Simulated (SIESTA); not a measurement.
Wanted: the native input for a SIESTA 5.4.2 run.

```
Task                : band structure
Functional          : vdW-DF-cx
Potentials or basis : PseudoDojo 0.4 standard (PBE files)
Basis               : DZP (energy shift 0.002 Ry; radii capped at 9.5 bohr)
Grid cutoff         : 500 Ry
Energy shift        : 0.002 Ry
k mesh              : 8 × 8 × 8
Occupations         : fermi-dirac, width 0.05 eV
Spin                : no spin polarisation
```

InTe:

```
Te In
1.0
     0.00000    3.08000    3.08000
     3.08000    0.00000    3.08000
     3.08000    3.08000    0.00000
Te In
1 1
Direct
  0.50000 0.50000 0.50000
  0.00000 0.00000 0.00000
```

One way to write it, as run:

InTe.fdf

```
SystemName                      InTe
SystemLabel                     InTe
NumberOfSpecies                 2
NumberOfAtoms                   2
%block ChemicalSpeciesLabel
  1  52 Te
  2  49 In
%endblock ChemicalSpeciesLabel

LatticeConstant                 1.0 Ang
%block LatticeVectors
     0.0000000000     3.0800000000     3.0800000000
     3.0800000000     0.0000000000     3.0800000000
     3.0800000000     3.0800000000     0.0000000000
%endblock LatticeVectors
AtomicCoordinatesFormat         Fractional
%block AtomicCoordinatesAndAtomicSpecies
     0.5000000000     0.5000000000     0.5000000000  1  Te
     0.0000000000     0.0000000000     0.0000000000  2  In
%endblock AtomicCoordinatesAndAtomicSpecies

%block kgrid.MonkhorstPack
    8   0   0  0.0
    0   8   0  0.0
    0   0   8  0.0
%endblock kgrid.MonkhorstPack
XC.Functional                   VDW
XC.Authors                      BH
PAO.BasisSize                   DZP
PAO.EnergyShift                 0.002 Ry
Mesh.Cutoff                     500 Ry
OccupationFunction              FD
ElectronicTemperature           0.05 eV
MaxSCFIterations                120
SCF.MustConverge                false
SCF.Mixer.Method                Pulay
SCF.Mixer.Weight                0.25
SCF.Mixer.History               8
SCF.DM.Tolerance                5.0e-05
SCF.H.Tolerance                 1.0e-03 eV
WriteForces                     true
Charge.Mulliken                 end
Charge.Hirshfeld                end
Charge.Voronoi                  end
SaveRho                         true
SaveElectrostaticPotential      true
BandLinesScale                  ReciprocalLatticeVectors
%block BandLines
    1    0.000000   0.000000   0.000000  \Gamma
   12    0.500000   0.000000   0.500000  X
    6    0.500000   0.250000   0.750000  W
    4    0.375000   0.375000   0.750000  K
   13    0.000000   0.000000   0.000000  \Gamma
   11    0.500000   0.500000   0.500000  L
    8    0.625000   0.250000   0.625000  U
    4    0.500000   0.250000   0.750000  W
    9    0.500000   0.500000   0.500000  L
    8    0.375000   0.375000   0.750000  K
    1    0.625000   0.250000   0.625000  U
    4    0.500000   0.000000   0.500000  X
%endblock BandLines
%block PAO.Basis
  In 4
  n=5 0 2
    7.253 0.000
  n=5 1 2
    9.500 0.000
  n=4 2 1
    4.282
  n=5 2 1
    9.500
%endblock PAO.Basis
```

Potentials or basis: PseudoDojo 0.4 standard (PBE files), DZP (energy shift 0.002 Ry; radii capped at 9.5 bohr).

Run with:

```sh
$ siesta < InTe.fdf > InTe.out 2>&1
```

Results of the run:

```yaml
Pressure: 2.5 GPa
Band_gap_on_the_k_mesh: none (metal or under the smearing width)
Hirshfeld_charges: Te -0.11; In +0.11 e
Voronoi_charges: Te -0.13; In +0.13 e
```

Caveat: Mulliken charges of long-ranged orbitals can have an unphysical sign; semicore shells carry a single zeta, which can move pressures by several GPa and volumes by a few percent; the potentials were made for another functional, which shifts forces and pressure; spin-orbit coupling is left out, which moves the levels of the heavy elements; the basis of atomic orbitals isn't converged, which shifts pressures, moduli and gaps.

It took 42 s on 1 thread of Arm Neoverse V2, on a shared host, peak memory 0.32 GiB.
